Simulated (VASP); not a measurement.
# SiO2 (P3_121) in VASP: notebook

One crystal, SiO2, is run at these levels: PBE; tasks: relaxation of cell and atoms.

All numbers are computed with VASP 6.6.1; they aren't measurements. Logs are shortened: lines on timing, memory, paths and dates and some standing lists are left out, and cuts for length are marked.

### 1 Starting point

Symmetry: P3_121, No. 152, trigonal system. Conventional cell: a = 4.916 Å, b = 4.916 Å, c = 5.409 Å, α = 90.00°, β = 90.00°, γ = 120.00°. Si (site symmetry 2) is surrounded by 4 O at 1.61 Å. O (site symmetry 1) has 2 Si at 1.61 Å as nearest neighbours.

### 2 Relaxation of cell and atoms, PBE

Input file INCAR:

```
SYSTEM = SiO2
  PREC = Accurate
  ENCUT = 600
  EDIFF = 1E-6
  ISMEAR = 0
  SIGMA = 0.03
  LREAL = .FALSE.
  LASPH = .TRUE.
  NELM = 80
  ALGO = Normal
  ISIF = 3
  LWAVE = .FALSE.
  LCHARG = .FALSE.
  GGA = PE
  IBRION = 2
  NSW = 90
  EDIFFG = -0.01
  KPAR = 2
```

Input file KPOINTS:

```
Automatic mesh
0
G
  6 6 5
  0 0 0
```

Input file POSCAR:

```
SiO2
1.0
    4.9158000000      0.0000000000      0.0000000000
   -2.4579000000      4.2572076800      0.0000000000
    0.0000000000      0.0000000000      5.4091000000
Si O
3 6
Direct
    0.5303000000      0.0000000000      0.3333333300
    0.0000000000      0.5303000000      0.6666666700
    0.4697000000      0.4697000000      0.0000000000
    0.1462000000      0.4142000000      0.8810000000
    0.5858000000      0.7320000000      0.2143333300
    0.2680000000      0.8538000000      0.5476666700
    0.4142000000      0.1462000000      0.1190000000
    0.7320000000      0.5858000000      0.7856666700
    0.8538000000      0.2680000000      0.4523333300
```

Potentials or basis: VASP PAW PBE potentials, release 64 (Si, O).

Started as:

```bash
$ cat potpaw_PBE.64/Si/POTCAR potpaw_PBE.64/O/POTCAR > POTCAR
$ mpirun -np 2 vasp_std > vasp.out
```

OUTCAR:

```text
SYSTEM = SiO2
   PREC = Accurate
   ENCUT = 600
   EDIFF = 1E-6
   ISMEAR = 0
   LREAL = .FALSE.
   LASPH = .TRUE.
   NELM = 80
   ISIF = 3
   GGA = PE
   IBRION = 2
   NSW = 90
   EDIFFG = -0.01

 ion  position               nearest neighbor table
   1  0.530  0.000  0.333-   5 1.61   9 1.61   7 1.61   6 1.61   3 3.06   3 3.06   2 3.06   2 3.06

   2  0.000  0.530  0.667-   8 1.61   6 1.61   4 1.61   9 1.61   3 3.06   3 3.06   1 3.06   1 3.06

   3  0.470  0.470  0.000-   4 1.61   7 1.61   8 1.61   5 1.61   2 3.06   2 3.06   1 3.06   1 3.06

   4  0.146  0.414  0.881-   3 1.61   2 1.61
   5  0.586  0.732  0.214-   1 1.61   3 1.61
   6  0.268  0.854  0.548-   2 1.61   1 1.61
   7  0.414  0.146  0.119-   3 1.61   1 1.61
   8  0.732  0.586  0.786-   2 1.61   3 1.61
   9  0.854  0.268  0.452-   1 1.61   2 1.61

  LATTYP: Found a hexagonal cell.
 ALAT       =     4.9158000000
 C/A-ratio  =     1.1003498922

  Lattice vectors:

 A1 = (   4.9158000000,   0.0000000000,   0.0000000000)
 A2 = (  -2.4579000000,   4.2572076800,   0.0000000000)
 A3 = (   0.0000000000,   0.0000000000,   5.4091000000)

Analysis of symmetry for initial positions (statically):
=====================================================================
 Subroutine PRICEL returns:
 Original cell was already a primitive cell.

 Routine SETGRP: Setting up the symmetry group for a
 hexagonal supercell.

 Subroutine GETGRP returns: Found  6 space group operations
 (whereof  2 operations were pure point group operations)
 out of a pool of 24 trial point group operations.

The static configuration has the point symmetry C_2 .
 The point group associated with its full space group is D_3 .

Analysis of symmetry for dynamics (positions and initial velocities):
=====================================================================
 Subroutine PRICEL returns:
 Original cell was already a primitive cell.

 Routine SETGRP: Setting up the symmetry group for a
 hexagonal supercell.

 Subroutine GETGRP returns: Found  6 space group operations
 (whereof  2 operations were pure point group operations)
 out of a pool of 24 trial point group operations.

The dynamic configuration has the point symmetry C_2 .
 The point group associated with its full space group is D_3 .

 Subroutine INISYM returns: Found  6 space group operations
 (whereof  2 operations are pure point group operations),
 and found     1 'primitive' translations

----------------------------------------------------------------------------------------

                                     Primitive cell

  volume of cell :     113.1994

  direct lattice vectors                    reciprocal lattice vectors
     4.915800000  0.000000000  0.000000000     0.203425689  0.117447876  0.000000000
    -2.457900000  4.257207680  0.000000000     0.000000000  0.234895752  0.000000000
     0.000000000  0.000000000  5.409100000     0.000000000  0.000000000  0.184873639

  length of vectors
     4.915800000  4.915800000  5.409100000     0.234895752  0.234895752  0.184873639

  position of ions in fractional coordinates (direct lattice)
     0.530300000  0.000000000  0.333333330
     0.000000000  0.530300000  0.666666670
     0.469700000  0.469700000  0.000000000
     0.146200000  0.414200000  0.881000000
     0.585800000  0.732000000  0.214333330
     0.268000000  0.853800000  0.547666670
     0.414200000  0.146200000  0.119000000
     0.732000000  0.585800000  0.785666670
     0.853800000  0.268000000  0.452333330

  ion indices of the primitive-cell ions
   primitive index   ion index
                 1           1
                 2           2
                 3           3
                 4           4
                 5           5
                 6           6
                 7           7
                 8           8
                 9           9

----------------------------------------------------------------------------------------

 KPOINTS: Automatic mesh

Automatic generation of k-mesh.
 Grid dimensions read from file:
 generate k-points for:    6    6    5

 Generating k-lattice:

  Cartesian coordinates                     Fractional coordinates (reciprocal lattice)
     0.033904281  0.019574646  0.000000000     0.166666667 -0.000000000  0.000000000
     0.000000000  0.039149292  0.000000000     0.000000000  0.166666667  0.000000000
     0.000000000  0.000000000  0.036974728     0.000000000  0.000000000  0.200000000

  Length of vectors
     0.039149292  0.039149292  0.036974728

  Shift w.r.t. Gamma in fractional coordinates (k-lattice)
     0.000000000  0.000000000  0.000000000

 Subroutine IBZKPT returns following result:
 ===========================================

 Found     27 irreducible k-points:

 Following reciprocal coordinates:
            Coordinates               Weight
  0.000000  0.000000  0.000000      1.000000
  0.166667 -0.000000  0.000000      6.000000
  0.333333 -0.000000  0.000000      6.000000
  0.500000 -0.000000  0.000000      3.000000
  0.166667  0.166667  0.000000      6.000000
  0.333333  0.166667  0.000000     12.000000
[... 16 lines left out ...]
  0.500000 -0.000000  0.400000      6.000000
  0.166667  0.166667  0.400000     12.000000
 [... further k-points ...]
   k-points           NKPTS =     27   k-points in BZ     NKDIM =     27   number of bands    NBANDS=     29
   number of dos      NEDOS =    301   number of ions     NIONS =      9
   total plane-waves  NPLWV =  76800
   dimension x,y,z NGX =    40 NGY =   40 NGZ =   48
   dimension x,y,z NGXF=    80 NGYF=   80 NGZF=   96
   ions per type =               3   6
   NGX,Y,Z   is equivalent  to a cutoff of  13.53, 13.53, 14.75 a.u.
   NGXF,Y,Z  is equivalent  to a cutoff of  27.05, 27.05, 29.51 a.u.
 SYSTEM =  SiO2
   PREC   = accura    normal or accurate (medium, high low for compatibility)
   ISTART =      0    job   : 0-new  1-cont  2-samecut
   ICHARG =      2    charge: 1-file 2-atom 10-const
   ISPIN  =      1    spin polarized calculation?
   LNONCOLLINEAR =      F non collinear calculations
   LSORBIT =      F    spin-orbit coupling
   LASPH  =      T    aspherical Exc in radial PAW
   ENCUT  =  600.0 eV  44.10 Ry    6.64 a.u.   9.82  9.82 10.80*2*pi/ulx,y,z
   NELM   =     80;   NELMIN=  2; NELMDL= -5     # of ELM steps
   EDIFF  = 0.1E-05   stopping-criterion for ELM
   LREAL  =      F    real-space projection
   EDIFFG = -.1E-01   stopping-criterion for IOM
   NSW    =     90    number of steps for IOM
   IBRION =      2    ionic relax: 0-MD 1-quasi-New 2-CG
   NFREE  =      1    steps in history (QN), initial steepest desc. (CG)
   ISIF   =      3    stress and relaxation
   ISYM   =      2    0-nonsym 1-usesym 2-fastsym
   POTIM  = 0.5000    time-step for ionic-motion
   TEBEG  =    0.0;   TEEND  =   0.0 temperature during run
   PSTRESS=    0.0 pullay stress
   NELECT =      48.0000    total number of electrons
   NUPDOWN=      -1.0000    fix difference up-down
   EMIN   =  10.00;   EMAX   =-10.00  energy-range for DOS
   EFERMI =   0.00;   METHOD = LEGACY
   ISMEAR =     0;   SIGMA  =   0.03  broadening in eV -4-tet -1-fermi 0-gaus
   EFERMI_NEDOS =   21; number of points for ismear=-14 and -15
   IALGO  =     38    algorithm
   IMIX   =      4    mixing-type and parameters
     AMIX     =   0.40;   BMIX     =  1.00
     AMIX_MAG =   1.60;   BMIX_MAG =  1.00
  volume/ion in A,a.u.               =      12.58        84.88
  Fermi-wavevector in a.u.,A,eV,Ry     =   1.229912  2.324196 20.581295  1.512683
  Thomas-Fermi vector in A             =   2.364781
   LORBIT       =      0    0 simple, 1 ext, 2 COOP (PROOUT), +10 PAW based schemes
   GGA     = PE    functional components
   LHFCALC =     F    Hartree Fock is set to
   AEXX    =    0.0000 exact exchange contribution
   IVDW    =     0    specifies the selected vdW correction
   LEPSILON=     F    determine dielectric tensor
   LRPA    =     F    only Hartree local field effects (RPA)
 conjugate gradient relaxation of ions
 non-spin polarized calculation
 Gauss-broadening in eV      SIGMA  =   0.03
  energy-cutoff  :      600.00
  volume of cell :      113.20
 maximum number of plane-waves:      3799
 NGX is ok and might be reduce to    40
   NGX = 19   NGY = 19   NGZ = 21

--------------------------------------- Ionic step        1  -------------------------------------------

 number of electron      48.0000008 magnetization

 Free energy of the ion-electron system (eV)
  ---------------------------------------------------
  ext. energy  EPLUGINS =         0.00000000
  ---------------------------------------------------
  free energy    TOTEN  =       -71.05295701 eV

  energy without entropy =      -71.05295701  energy(sigma->0) =      -71.05295701

------------------------ aborting loop because EDIFF is reached ----------------------------------------

  FORCE on cell =-STRESS in cart. coord.  units (eV):
  Direction    XX          YY          ZZ          XY          YZ          ZX
  --------------------------------------------------------------------------------------
  -------------------------------------------------------------------------------------
  Total        4.9372078      4.9372078      5.0075644      0.0000000      0.0000000      0.0000000
  in kB       69.8792022     69.8792022     70.8749996      0.0000000      0.0000000      0.0000000
  external PRESSURE =      70.2111347 kB  Pullay stress =       0.0000000 kB
[... 110 lines left out ...]
  FREE ENERGIE OF THE ION-ELECTRON SYSTEM (eV)
  ---------------------------------------------------
  free  energy   TOTEN  =       -71.1395612459 eV

  energy  without entropy=      -71.1395612459  energy(sigma->0) =      -71.13956125

 E-fermi :   0.9857     XC(G=0):  -9.0718

 val. band max:        0.8537317869   @ k =   0.3333   0.3333   0.0000
 cond. band min:       6.5871051142   @ k =   0.0000   0.0000   0.0000
 fundamental gap:      5.7333733273
 Fermi energy:         0.9857443777

 k-point     1 :       0.0000    0.0000    0.0000
  band No.  band energies     occupation
      1     -18.4037      2.00000
      2     -16.9417      2.00000
      3     -16.9417      2.00000
      4     -16.3227      2.00000
      5     -16.3002      2.00000
      6     -16.3002      2.00000
[... 757 lines left out ...]
     28      10.4308      0.00000
     29      10.8288      0.00000

 [... further k-points ...]

[... ionic steps 4 to 22 ...]

--------------------------------------- Ionic step       23  -------------------------------------------

 number of electron      47.9999986 magnetization

------------------------ aborting loop because EDIFF is reached ----------------------------------------

  FORCE on cell =-STRESS in cart. coord.  units (eV):
  Direction    XX          YY          ZZ          XY          YZ          ZX
  --------------------------------------------------------------------------------------
  -------------------------------------------------------------------------------------
  Total        0.0228766      0.0228766      0.1033016     -0.0000000     -0.0000000      0.0000000
  in kB        0.3061503      0.3061503      1.3824531     -0.0000000     -0.0000000      0.0000000
  external PRESSURE =       0.6649179 kB  Pullay stress =       0.0000000 kB
[... 71 lines left out ...]
  energy  without entropy=      -71.1508982792  energy(sigma->0) =      -71.15089828

--------------------------------------- Ionic step       25  -------------------------------------------

 number of electron      47.9999986 magnetization

 Free energy of the ion-electron system (eV)
  ---------------------------------------------------
  ext. energy  EPLUGINS =         0.00000000
  ---------------------------------------------------
  free energy    TOTEN  =       -71.15089899 eV

  energy without entropy =      -71.15089899  energy(sigma->0) =      -71.15089899

 E-fermi :   0.8167     XC(G=0):  -8.9217

 val. band max:        0.6628854305   @ k =   0.3333   0.3333   0.0000
 cond. band min:       6.3535977141   @ k =   0.0000   0.0000   0.0000
 fundamental gap:      5.6907122836
 Fermi energy:         0.8167264423

 k-point     1 :       0.0000    0.0000    0.0000
  band No.  band energies     occupation
      1     -18.5836      2.00000
      2     -17.1403      2.00000
      3     -17.1403      2.00000
      4     -16.5435      2.00000
      5     -16.5050      2.00000
      6     -16.5050      2.00000
[... 757 lines left out ...]
     28      10.1829      0.00000
     29      10.5586      0.00000

 [... further k-points ...]
[... 5 lines left out ...]
  --------------------------------------------------------------------------------------
  -------------------------------------------------------------------------------------
  Total       -0.0383070     -0.0383070      0.0242324      0.0000000     -0.0000000      0.0000000
  in kB       -0.5123926     -0.5123926      0.3241307      0.0000000     -0.0000000      0.0000000
  external PRESSURE =      -0.2335515 kB  Pullay stress =       0.0000000 kB
[... 24 lines left out ...]
  FREE ENERGIE OF THE ION-ELECTRON SYSTEM (eV)
  ---------------------------------------------------
  free  energy   TOTEN  =       -71.1508989851 eV

  energy  without entropy=      -71.1508989851  energy(sigma->0) =      -71.15089899

 reached required accuracy - stopping structural energy minimisation
```

It took 6.7 min on 2 MPI ranks of Intel Xeon 6975P-C (Granite Rapids), shared host; peak memory 0.3 GiB.

Results:

```
Free energy                            : -71.1509 eV
Relaxed volume                         : 13.31 Å³/atom
Relaxed cell                           : a = 5.015 Å, b = 5.015 Å, c = 5.500 Å, α = 90.00°, β = 90.00°, γ = 120.00°
Space group after relaxing (to 0.05 Å) : P3_121 (No. 152)
Energy gained by relaxing              : 10.9 meV/atom
Ionic steps                            : 25
Pressure after relaxing                : 0.0 GPa
Largest force after relaxing           : 0.009 eV/Å
Band gap on the k mesh                 : 5.69 eV, indirect (least direct gap 6.02 eV)
```

Forces on the atoms (eV/Å):
```
Si  -0.009  0.000  0.000
Si   0.005 -0.008  0.000
Si   0.005  0.008  0.000
O    0.006  0.001 -0.002
O   -0.004  0.005 -0.002
O   -0.002 -0.006 -0.002
O   -0.002  0.006  0.002
O    0.006 -0.001  0.002
O   -0.004 -0.005  0.002
```

Stress tensor (GPa, compression positive):
```
-0.05  0.00  0.00
 0.00 -0.05  0.00
 0.00  0.00  0.03
```

Step by step:
| step | energy change (eV) | largest force (eV/Å) | pressure (GPa) | volume (Å³) |
| --- | --- | --- | --- | --- |
| 1 | 0.0000 | 0.3794 | 7.02 | 113.20 |
| 2 | 0.0866 | 0.6015 | -8.39 | 122.47 |
| 3 | -0.0866 | 0.0555 | 0.01 | 116.92 |
| 4 | -0.0866 | 0.0480 | 0.13 | 116.84 |
| 5 | -0.0873 | 0.0426 | 0.12 | 116.96 |
| 6 | -0.0889 | 0.0380 | 0.08 | 117.32 |
| 7 | -0.0904 | 0.0863 | -0.07 | 118.05 |
| 8 | -0.0910 | 0.0595 | -0.01 | 118.12 |
| 9 | -0.0915 | 0.0915 | 0.01 | 118.22 |
| 10 | -0.0916 | 0.1723 | 0.05 | 118.41 |
| 11 | -0.0917 | 0.1324 | 0.03 | 118.32 |
| 12 | -0.0919 | 0.1289 | 0.03 | 118.35 |
| 13 | -0.0927 | 0.1181 | 0.03 | 118.45 |
| 14 | -0.0940 | 0.0976 | 0.02 | 118.65 |
| 15 | -0.0959 | 0.0616 | 0.00 | 119.05 |
| 16 | -0.0968 | 0.0598 | -0.14 | 119.86 |
| 17 | -0.0969 | 0.0609 | -0.06 | 119.62 |
| 18 | -0.0972 | 0.0373 | 0.00 | 119.61 |
| 19 | -0.0974 | 0.0657 | 0.13 | 119.60 |
| 20 | -0.0976 | 0.0500 | 0.13 | 119.61 |
| 21 | -0.0979 | 0.0079 | 0.12 | 119.67 |
| 22 | -0.0979 | 0.0115 | 0.12 | 119.68 |
| 23 | -0.0979 | 0.0085 | 0.07 | 119.72 |
| 24 | -0.0979 | 0.0103 | -0.04 | 119.79 |
| 25 | -0.0979 | 0.0091 | -0.02 | 119.78 |

Final structure:
```yaml
crystal:
  lattice:
    - [5.01457, 0.00000, 0.00000]
    - [-2.50728, 4.34274, 0.00000]
    - [0.00000, 0.00000, 5.50033]
  atoms:
    - { symbol: Si, position: [0.52491, 0.00000, 0.33333] }
    - { symbol: Si, position: [0.00000, 0.52491, 0.66667] }
    - { symbol: Si, position: [0.47509, 0.47509, 0.00000] }
    - { symbol: O, position: [0.15651, 0.41455, 0.87366] }
    - { symbol: O, position: [0.58545, 0.74196, 0.20699] }
    - { symbol: O, position: [0.25804, 0.84349, 0.54032] }
    - { symbol: O, position: [0.41455, 0.15651, 0.12634] }
    - { symbol: O, position: [0.74196, 0.58545, 0.79301] }
    - { symbol: O, position: [0.84349, 0.25804, 0.45968] }
```

Levels at points of the mesh, in eV from the valence-band top:
| k point | band 21 | band 22 | band 23 | band 24 | band 25 | band 26 | band 27 | band 28 |
| --- | --- | --- | --- | --- | --- | --- | --- | --- |
| (0.00, 0.00, 0.00) | -0.95 | -0.53 | -0.33 | -0.33 | 5.69 | 9.08 | 9.08 | 9.36 |
| (0.50, 0.00, 0.00) | -1.02 | -0.79 | -0.26 | -0.02 | 7.85 | 8.64 | 9.44 | 9.50 |

Caveat: an odd mesh through Γ misses points on the zone boundary, where band edges often lie. Zero-point motion and thermal expansion aren't in these numbers.

### 3 Relaxation of cell and atoms, PBE

This run uses another cell than the first one, of 13.31 Å³/atom, 1.058 times its volume.

INCAR: that of step 2 with these lines changed.

```diff
@@ -3,3 +3,3 @@
   ENCUT = 600
-  EDIFF = 1E-6
+  EDIFF = 1E-7
   ISMEAR = 0
@@ -16,3 +16,3 @@
   NSW = 90
-  EDIFFG = -0.01
+  EDIFFG = -0.005
   KPAR = 2
```

KPOINTS is that of step 2.

Input file POSCAR:

```
SiO2                                    
1.0
    5.0145680818     -0.0000000000      0.0000000000
   -2.5072840409      4.3427433479     -0.0000000000
    0.0000000000     -0.0000000000      5.5003287824
  Si              O             
     3     6
Direct
     0.5249059836270836    0.0000000000000000    0.3333333300000021
     0.0000000000000003    0.5249059836270844    0.6666666699999979
     0.4750940163729163    0.4750940163729160    0.0000000000000000
     0.1565123785791664    0.4145527969079509    0.8736575836137387
     0.5854472030920461    0.7419595816712130    0.2069909136137404
     0.2580404183287878    0.8434876214208359    0.5403242536137366
     0.4145527969079518    0.1565123785791641    0.1263424163862616
     0.7419595816712157    0.5854472030920490    0.7930090863862592
     0.8434876214208328    0.2580404183287867    0.4596757463862637
```

Potentials or basis: VASP PAW PBE potentials, release 64 (Si, O).

Started as:

```bash
$ cat potpaw_PBE.64/Si/POTCAR potpaw_PBE.64/O/POTCAR > POTCAR
$ mpirun -np 2 vasp_std > vasp.out
```

It took 88 s on 2 MPI ranks of Intel Xeon 6975P-C (Granite Rapids), shared host; peak memory 0.29 GiB.

Results (log left out):

```yaml
Free_energy: -71.1672 eV
Relaxed_volume: 13.30 Å³/atom
Relaxed_cell: a = 5.013 Å, b = 5.013 Å, c = 5.501 Å, α = 90.00°, β = 90.00°, γ = 120.00°
Space_group_after_relaxing_to_0.05_Å: P3_121 (No. 152)
Energy_gained_by_relaxing: 0.0 meV/atom
Ionic_steps: 4
Pressure_after_relaxing: 0.0 GPa
Largest_force_after_relaxing: 0.004 eV/Å
Band_gap_on_the_k_mesh: 5.70 eV, indirect (least direct gap 6.02 eV)
```

Forces on the atoms (eV/Å):
```
Si  -0.002  0.000  0.000
Si   0.001 -0.002  0.000
Si   0.001  0.002  0.000
O    0.003 -0.002 -0.001
O    0.000  0.004 -0.001
O   -0.004 -0.002 -0.001
O   -0.004  0.002  0.001
O    0.003  0.002  0.001
O    0.000 -0.004  0.001
```

Final structure:
```cif
data_structure
_symmetry_space_group_name_H-M 'P 1'
_symmetry_Int_Tables_number 1
_cell_length_a 5.0126
_cell_length_b 5.0126
_cell_length_c 5.5011
_cell_angle_alpha 90.000
_cell_angle_beta 90.000
_cell_angle_gamma 120.000
_cell_volume 119.70
loop_
_atom_site_label
_atom_site_type_symbol
_atom_site_fract_x
_atom_site_fract_y
_atom_site_fract_z
_atom_site_occupancy
Si1 Si 0.52476 0.00000 0.33333 1
Si2 Si 0.00000 0.52476 0.66667 1
Si3 Si 0.47524 0.47524 0.00000 1
O1 O 0.15657 0.41453 0.87364 1
O2 O 0.58547 0.74204 0.20697 1
O3 O 0.25796 0.84343 0.54031 1
O4 O 0.41453 0.15657 0.12636 1
O5 O 0.74204 0.58547 0.79303 1
O6 O 0.84343 0.25796 0.45969 1
```

Levels at points of the mesh, in eV from the valence-band top:
```
           k point  band 20  band 21  band 22  band 23  band 24  band 25  band 26  band 27  band 28  band 29
(0.00, 0.00, 0.00)    -0.95    -0.95    -0.53    -0.33    -0.33     5.70     9.09     9.09     9.37     9.37
(0.50, 0.00, 0.00)    -1.07    -1.02    -0.79    -0.26    -0.02     7.86     8.64     9.44     9.51    10.15
```

Caveat: an odd mesh through Γ misses points on the zone boundary, where band edges often lie.
